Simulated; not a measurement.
**Vibrational response of GaAs at 22 GPa**

Method: DFT PBEsol, scalar-relativistic, plane waves, PAW. Cutoff 420 eV, 12×12×12 k-points (Γ-centred), fixed occupations. No spin polarisation. Phonons by linear response, acoustic sum rule imposed.

The cell, relaxed at 22 GPa:
```
Ga As
1.0
     0.00000    2.64653    2.64653
     2.64653    0.00000    2.64653
     2.64653    2.64653    0.00000
Ga As
1 1
Direct
  0.00000 0.00000 0.00000
  0.75000 0.75000 0.75000
```

The real crystal has changed phase below this pressure. The run warned that the force constants aren't converged on this k mesh, so the frequencies and all that is formed from them are rough. The bands were filled as in an insulator; under compression the gap may have closed between mesh points.

(1) Give the high-frequency dielectric tensor ε∞.

(2) Give the Born effective charges.

(3) How large is the static dielectric tensor with the ions free to move, and what share of it is ionic?

## Answers

(1)
```
11.19  0.00  0.00
 0.00 11.19  0.00
 0.00  0.00 11.19
```

(2)
| atom | Z*xx | Z*yy | Z*zz | mean |
| --- | --- | --- | --- | --- |
| Ga (atom 1) | 1.76 | 1.76 | 1.76 | 1.76 |
| As (atom 2) | -1.76 | -1.76 | -1.76 | -1.76 |

(3)
```
12.2  0.0  0.0
 0.0 12.2  0.0
 0.0  0.0 12.2
```
The ions give 8 % of its trace.

Cost: 1 run of about 3.3 core-minutes, on Arm Neoverse V1 (shared hosts).